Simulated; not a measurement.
Runs of the program on LaTe. The structure is cubic, space group Fm-3m (No. 225). Conventional cell: a = 6.436 Å, b = 6.436 Å, c = 6.436 Å, α = 90.00°, β = 90.00°, γ = 90.00°. La (site symmetry m-3m) has 6 Te at 3.22 Å as nearest neighbours. Te (site symmetry m-3m) has 6 La at 3.22 Å as nearest neighbours.

```csv
task,level,spin,cell,k mesh,points for each segment of the path,gap on the mesh (eV),pressure (GPa),relaxed volume (Å³/atom)
band structure,LDA,off,as given,7 × 7 × 7,14,none,-2.5,-
relaxation of cell and atoms,PBEsol,off,relaxed,7 × 7 × 7,-,-,0.0,32.66
band structure,LDA,"SOC, no magnetisation",as given,5 × 5 × 5,14,none,(b),-
band structure,PBEsol,off,as given,7 × 7 × 7,14,none,(a),-
relaxation of cell and atoms,LDA,off,relaxed,7 × 7 × 7,-,-,0.0,31.94
```

Alike in all rows: potentials or basis built-in PAW; cutoff (eV) 420; smearing fermi-dirac 0.05 eV.

Question: Estimate the missing entries.

Answer: (a) -1.2; (b) -2.6.

Caveats: the PAW data sets come from PBE, with cores solved anew for the run's functional, which leaves a small shift of forces and pressure; spin-orbit coupling is left out, which moves the levels of the heavy elements (some runs); the plane-wave basis is chosen anew once the cell has moved, so the energies of steps on either side of that aren't comparable (some runs).

A k mesh can miss the band edges, and rows without SOC leave out spin-orbit coupling on La, Te.

A gap of «none» marks a metal or a gap under the smearing width.

Runs at the PBE level aren't shown here.

Wall time of the runs with 2 atoms in the input: PBEsol band structure, 2.6 s; LDA band structure, 2.9 s; PBEsol cell relaxation, 3.1 s; LDA cell relaxation, 3.4 s; LDA band structure with spin-orbit coupling, 24 s. They ran on 2 threads of Arm Neoverse V1 or Intel Xeon 6975P-C (Granite Rapids). This isn't a like-for-like benchmark. The hosts were shared, so the times are rough. The program was a development build.
